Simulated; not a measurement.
## Al2O3: Lu on an Al site

All numbers are calculated (PBE, no spin polarisation, no spin-orbit coupling; PAW set soft_2, 420 eV, k-mesh 2×2×2 shifted by half a step), not measured.

The relaxed host crystal (Kohn–Sham gap 5.85 eV):

```
CELL_PARAMETERS angstrom
2.40430 1.38812 4.37491
-2.40430 1.38812 4.37491
0.00000 -2.77625 4.37491
ATOMIC_POSITIONS crystal
Al 0.14787 0.14787 0.14787
Al 0.35213 0.35213 0.35213
Al 0.64787 0.64787 0.64787
Al 0.85213 0.85213 0.85213
O 0.94384 0.55616 0.25000
O 0.44384 0.75000 0.05616
O 0.55616 0.25000 0.94384
O 0.25000 0.94384 0.55616
O 0.75000 0.05616 0.44384
O 0.05616 0.44384 0.75000
```

Supercell of 40 atoms, rows of the matrix [[-1,1,1],[1,-1,1],[1,1,-1]] times the cell vectors; Lu on an Al site at (0.148, 0.148, 0.148) in fractions of the cell above. Atoms are relaxed at the host's cell.

Distances from the Lu atom (Å), by shell of the perfect crystal:

```
shell  perfect crystal  relaxed, charge 0
  3 O             1.87               2.05
  3 O             1.99               2.24
 1 Al             2.68               2.89
 3 Al             2.82               2.93
```

| charge | gap of the cell on the mesh (eV) | carriers |
| --- | --- | --- |
| 0 | 6.61 | none in the bands |

On this mesh the host's own supercell has a gap of 6.95 eV.

Formation energy of the neutral defect: 0.72 eV, taking atoms from and to the elements' standard states (no corrections for gases), so it belongs to those chemical potentials alone.

Relaxed cell at charge 0:

```
Al2O3 Lu_Al charge 0
1.0
    -4.8086   -2.7762    4.3749
     4.8086   -2.7762    4.3749
     0.0000    5.5525    4.3749
Lu Al O
1 15 24
Direct
  0.1312 0.1312 0.1312
  0.6473 0.6461 0.1474
  0.6461 0.1474 0.6473
  0.1474 0.6473 0.6461
  0.3514 0.3514 0.3514
  0.8468 0.8462 0.3576
  0.8462 0.3576 0.8468
  0.3576 0.8468 0.8462
  0.6493 0.6493 0.6493
  0.1517 0.1473 0.6434
  0.1473 0.6434 0.1517
  0.6434 0.1517 0.1473
  0.8525 0.8525 0.8525
  0.3562 0.3564 0.8451
  0.3564 0.8451 0.3562
  0.8451 0.3562 0.3564
  0.4050 0.5997 0.7488
  0.9072 0.0981 0.7549
  0.8989 0.5943 0.2501
  0.4122 0.0924 0.2609
  0.4071 0.2555 0.5908
  0.9027 0.7469 0.6010
  0.8719 0.2725 0.0941
  0.4049 0.7569 0.0974
  0.5997 0.7488 0.4050
  0.0924 0.2609 0.4122
  0.0981 0.7549 0.9072
  0.5943 0.2501 0.8989
  0.7488 0.4050 0.5997
  0.2501 0.8989 0.5943
  0.2609 0.4122 0.0924
  0.7549 0.9072 0.0981
  0.2555 0.5908 0.4071
  0.7569 0.0974 0.4049
  0.7469 0.6010 0.9027
  0.2725 0.0941 0.8719
  0.5908 0.4071 0.2555
  0.0941 0.8719 0.2725
  0.0974 0.4049 0.7569
  0.6010 0.9027 0.7469
```

Caveats: semilocal functionals make gaps too small, which shifts levels too; small supercell, so energies and levels can be off by tenths of an eV; the atoms kept the symmetry of the start, so a distorted state could lie lower.

Lutetium replaces aluminium as an isovalent trivalent ion, so the neutral cell needs no compensating carriers; the main response is to size. Lu³⁺ is much larger than Al³⁺ and pushes both oxygen shells outward, the longer bonds more than the shorter ones. The coordinates show why: Lu itself moves along the threefold axis, away from the Al with which it shares an octahedral face and towards the empty octahedral site of corundum. This relieves both crowding and cation repulsion, and accounts for most of the lengthening of that Lu–Al contact from 2.68 to 2.89 Å.

The drop in the mesh gap from 6.95 to 6.61 eV doesn't establish a level in the gap, since both values exceed the host's 5.85 eV; it does argue against a deep one. Nor does the modest formation energy imply ready solubility. It sets the strain against lutetium's strong affinity for oxygen, whereas in practice Lu competes with its own oxide or an aluminate garnet, against which incorporation should be costlier, in line with the known poor solubility of rare earths in alumina.

Time and hardware: 4 of the runs behind this (inputs of 10 to 40 atoms) needed 1.3 to 18 s of wall time each, on 8 threads of Arm Neoverse V1. Among them: PBE single point (40 atoms), 1.3 s; PBE cell relaxation (10 atoms), 3.4 s; PBE relaxation (40 atoms), 18 s. Launch command: `dft run input.yaml --threads 8 --pin off --max-ram 16384MiB --backend cpu --events-out ev --progress --plain --runs-dir out`. Each time covers all that its run computed. The machines were shared with other jobs. The program was a development build.
